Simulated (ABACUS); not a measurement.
Ta2C:

```
CELL_PARAMETERS angstrom
3.10590 0.00000 0.00000
-1.55295 2.68979 0.00000
0.00000 0.00000 4.94640
ATOMIC_POSITIONS crystal
Ta 0.66667 0.33333 0.74799
Ta 0.33333 0.66667 0.25201
C 0.00000 0.00000 0.00000
```

```yaml
Program: ABACUS 3.10.1
Task: single point
Functional: PBE
Potentials_or_basis: PseudoDojo NC SR 0.4.1 PBE standard
Cutoff: 1116 eV
Density_cutoff: 4463 eV
Basis: plane waves
k_mesh: 10 × 10 × 6
Occupations: fermi-dirac, width 0.05 eV
Spin: no spin polarisation
```

On this cell: pressure 3.9 GPa; largest force 0.209 eV/Å; band gap on the k mesh none (metal or under the smearing width).

The same run follows on a disturbed copy (atoms moved at random, drawn with an rms of 0.05 Å):

```
Ta C
1.0
     3.10590    0.00000    0.00000
    -1.55295    2.68979    0.00000
     0.00000    0.00000    4.94640
Ta C
2 1
Direct
  0.67865 0.34142 0.75177
  0.32986 0.66621 0.25917
  0.01100 0.99955 0.00600
```

**Question.** What changes?

**Answer.** The energy (extrapolated to zero smearing) moves by +3.7 meV/atom; pressure 3.5 GPa; largest force 0.548 eV/Å; band gap on the k mesh none (metal or under the smearing width).

Forces in eV/Å, atoms in the order of the input:
```
Ta   0.068 -0.223  0.060
Ta   0.430  0.000 -0.006
C   -0.498  0.224 -0.054
```

Stress tensor (GPa, compression positive):
```
3.90 0.03 0.98
0.03 3.78 0.58
0.98 0.58 2.85
```

Caveats: there are fewer bands than atomic start orbitals, so a level may be missed at k points of high symmetry.

Run times: of two timed runs behind this (PBE single point; inputs of 3 atoms), the shorter needed 34 s of wall time and the longer 2.3 min, on 4 MPI ranks of Intel Xeon 6975P-C (Granite Rapids). Launch command: `OMP_NUM_THREADS=1 mpirun -np 4 abacus > log`. The hosts were shared with other jobs.
